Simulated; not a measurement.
## Sensitivity of the gradients in SiC with Cu replacing Si to the input

This input was run with an electronic-structure code:

```yaml
crystal:
  lattice:
    - [6.152, 0.0, 0.0]
    - [-3.076, 5.327788284, 0.0]
    - [0.0, 0.0, 10.096]
  atoms:
    - { symbol: Cu, position: [0.1666666667, 0.3333333333, 0.011259275], spin: 1.0 }
    - { symbol: Si, position: [0.1666666667, 0.3333333333, 0.5004559167] }
    - { symbol: Si, position: [0.1706496341, 0.8353248171, 1.88624e-05] }
    - { symbol: Si, position: [0.1670315525, 0.8335157762, 0.5032512888] }
    - { symbol: Si, position: [0.6646751829, 0.3293503659, 1.88624e-05] }
    - { symbol: Si, position: [0.6664842238, 0.3329684475, 0.5032512888] }
    - { symbol: Si, position: [0.6646751829, 0.8353248171, 1.88624e-05] }
    - { symbol: Si, position: [0.6664842238, 0.8335157762, 0.5032512888] }
    - { symbol: Si, position: [0.3317722833, 0.1682277167, 0.2520612028] }
    - { symbol: Si, position: [0.3334323245, 0.1665676755, 0.7549362231] }
    - { symbol: Si, position: [0.3317722833, 0.6635445666, 0.2520612028] }
    - { symbol: Si, position: [0.3334323245, 0.6668646491, 0.7549362231] }
    - { symbol: Si, position: [0.8364554334, 0.1682277167, 0.2520612028] }
    - { symbol: Si, position: [0.8331353509, 0.1665676755, 0.7549362231] }
    - { symbol: Si, position: [0.8333333333, 0.6666666667, 0.2496718832] }
    - { symbol: Si, position: [0.8333333333, 0.6666666667, 0.7535808752] }
    - { symbol: C, position: [0.1666666667, 0.3333333333, 0.2092806636] }
    - { symbol: C, position: [0.1666666667, 0.3333333333, 0.6880898725] }
    - { symbol: C, position: [0.1674884895, 0.8337442448, 0.1899263211] }
    - { symbol: C, position: [0.1646959505, 0.8323479752, 0.6888287025] }
    - { symbol: C, position: [0.6662557552, 0.3325115105, 0.1899263211] }
    - { symbol: C, position: [0.6676520248, 0.3353040495, 0.6888287025] }
    - { symbol: C, position: [0.6662557552, 0.8337442448, 0.1899263211] }
    - { symbol: C, position: [0.6676520248, 0.8323479752, 0.6888287025] }
    - { symbol: C, position: [0.3352750919, 0.1647249081, 0.441739039] }
    - { symbol: C, position: [0.3401801386, 0.1598198614, 0.9361651498] }
    - { symbol: C, position: [0.3352750919, 0.6705501837, 0.441739039] }
    - { symbol: C, position: [0.3401801386, 0.6803602772, 0.9361651498] }
    - { symbol: C, position: [0.8294498163, 0.1647249081, 0.441739039] }
    - { symbol: C, position: [0.8196397228, 0.1598198614, 0.9361651498] }
    - { symbol: C, position: [0.8333333333, 0.6666666667, 0.43849739] }
    - { symbol: C, position: [0.8333333333, 0.6666666667, 0.9402696508] }
magnetization:
  spin_polarized: true
total_charge: -2
kpoints:
  mp_grid: { grid: [4, 4, 2] }
scf:
  occupations: { method: fermi_dirac, width: 0.15 }
hamiltonian:
  xc: pbe
  pseudopotentials: { kind: paw }
output:
  forces: true
  stress: true
  populations: true
  efg: { quadrupole_moments_barn: { Cu: -0.22 }, contact_densities: true }
```

It converged. Of its output the block on the nuclei alone is shown, without the SCF iterations, energies, forces and stress (one atom of each set, the first 14 sets):

```
--- PAW observables at the nuclei: V_zz in 10²¹ V/m², potentials from the cell's mean, atoms counted from 1 ---
  atom   1  Cu V_zz =    -5.540766   η = 0.0000   by run symmetry: allowed   C_q = +29.4745 MHz
            electrostatic potential = -3757.884554 V   contact ρ = 147564.944064 e/Å³   contact ρ_s (e/Å³): all electrons -0.000023, valence -0.000011
  atom   2  Si V_zz =    +0.145627   η = 0.0000   by run symmetry: allowed
            electrostatic potential = -1361.880850 V   contact ρ = 12807.532552 e/Å³   contact ρ_s (e/Å³): all electrons -0.000001, valence -0.000001
  atom   3  Si V_zz =    +2.012010   η = 0.0077   by run symmetry: allowed
            electrostatic potential = -1362.593414 V   contact ρ = 12807.470644 e/Å³   contact ρ_s (e/Å³): all electrons -0.000006, valence -0.000006
  atom   4  Si V_zz =    +0.444307   η = 0.7849   by run symmetry: allowed
            electrostatic potential = -1361.980131 V   contact ρ = 12807.278141 e/Å³   contact ρ_s (e/Å³): all electrons -0.000001, valence -0.000001
  atom   9  Si V_zz =    -2.552014   η = 0.4834   by run symmetry: allowed
            electrostatic potential = -1362.252116 V   contact ρ = 12807.215401 e/Å³   contact ρ_s (e/Å³): all electrons +0.000000, valence +0.000000
  atom  10  Si V_zz =    -2.437039   η = 0.0919   by run symmetry: allowed
            electrostatic potential = -1362.270794 V   contact ρ = 12807.535446 e/Å³   contact ρ_s (e/Å³): all electrons -0.000003, valence -0.000003
  atom  15  Si V_zz =    +1.016626   η = 0.0000   by run symmetry: allowed
            electrostatic potential = -1361.986960 V   contact ρ = 12807.406840 e/Å³   contact ρ_s (e/Å³): all electrons +0.000000, valence +0.000000
  atom  16  Si V_zz =    -0.502741   η = 0.0000   by run symmetry: allowed
            electrostatic potential = -1362.032430 V   contact ρ = 12807.367025 e/Å³   contact ρ_s (e/Å³): all electrons -0.000000, valence -0.000000
  atom  17  C  V_zz =    -0.894173   η = 0.0000   by run symmetry: allowed
            electrostatic potential = -419.474777 V   contact ρ = 866.937964 e/Å³   contact ρ_s (e/Å³): all electrons +0.000001, valence +0.000001
  atom  18  C  V_zz =    +0.044651   η = 0.0000   by run symmetry: allowed
            electrostatic potential = -418.652336 V   contact ρ = 867.112885 e/Å³   contact ρ_s (e/Å³): all electrons +0.000000, valence +0.000000
  atom  19  C  V_zz =    +0.066115   η = 0.8048   by run symmetry: allowed
            electrostatic potential = -418.623337 V   contact ρ = 866.946161 e/Å³   contact ρ_s (e/Å³): all electrons -0.000001, valence -0.000001
  atom  20  C  V_zz =    +0.121611   η = 0.3068   by run symmetry: allowed
            electrostatic potential = -418.639114 V   contact ρ = 866.998901 e/Å³   contact ρ_s (e/Å³): all electrons -0.000000, valence -0.000000
  atom  25  C  V_zz =    -0.328883   η = 0.3831   by run symmetry: allowed
            electrostatic potential = -418.589681 V   contact ρ = 867.025187 e/Å³   contact ρ_s (e/Å³): all electrons +0.000000, valence +0.000000
  atom  26  C  V_zz =    +0.246403   η = 0.0985   by run symmetry: allowed
            electrostatic potential = -419.411941 V   contact ρ = 867.466841 e/Å³   contact ρ_s (e/Å³): all electrons +0.000009, valence +0.000012
```

Q: Can these gradients be trusted, and how do they compare with a run on standard settings?

A: As results of these settings, within the limits told below. Against the standard input the change is `scf.occupations.width`: 0.01 → 0.15. A site carries the number of its first atom; V_zz in 10²¹ V/m².

| site | atom | V_zz standard | η standard | V_zz here | η here |
| --- | --- | --- | --- | --- | --- |
| Cu | 1 | -6.37 | 0.00 | -5.54 | 0.00 |
| Si2 | 2 | 0.16 | 0.00 | 0.15 | 0.00 |
| Si3 | 3 | 2.01 | 0.01 | 2.01 | 0.01 |
| Si4 | 4 | 0.44 | 0.75 | 0.44 | 0.78 |
| Si9 | 9 | -2.59 | 0.47 | -2.55 | 0.48 |
| Si10 | 10 | -2.44 | 0.08 | -2.44 | 0.09 |
| C17 | 17 | -0.95 | 0.00 | -0.89 | 0.00 |
| C18 | 18 | 0.034 | 0.00 | 0.045 | 0.00 |
| C19 | 19 | 0.072 | 0.87 | 0.066 | 0.80 |
| C20 | 20 | 0.12 | 0.35 | 0.12 | 0.31 |
| C26 | 26 | 0.26 | 0.04 | 0.25 | 0.10 |
| C32 | 32 | 0.37 | 0.00 | 0.40 | 0.00 |

The largest change of V_zz is on Cu, from -6.37 to -5.54. In per cent, |V_zz| changes by -13 on Cu, -1 to 0 on Si (all sites that start above 2). The table leaves out 4 of the 16 sites, with |V_zz| up to 1.02; their tensors move by 0.01 at most along any direction. The statements above cover all sites.

On the reference run: The defect repeats with the cell of 32 atoms, so it feels its images: sites between two images don't show the values beside a lone defect, and zeros or small values of η there can come from the images' arrangement. C and Si carry a gradient in the pure host already, so the values there aren't the defect's effect alone. The centre was started off its lattice site, so that it could distort. A uniform background compensates the cell's charge. The defect cell has no gap above 0.1 eV on its mesh, so the values can hang on the smearing and the k-mesh. The start moments die out, and the run ends without spin.

Timing: of two timed runs behind this (inputs of 32 atoms), the shorter took 50 s of wall time and the longer 84 s, on 4 threads of Arm Neoverse V1. Launch command: `dft run input.yaml --threads 4 --pin off --max-ram 8192MiB --backend cpu --events-out ev --progress --plain --runs-dir out`. The machines were shared, and the program was a development build.
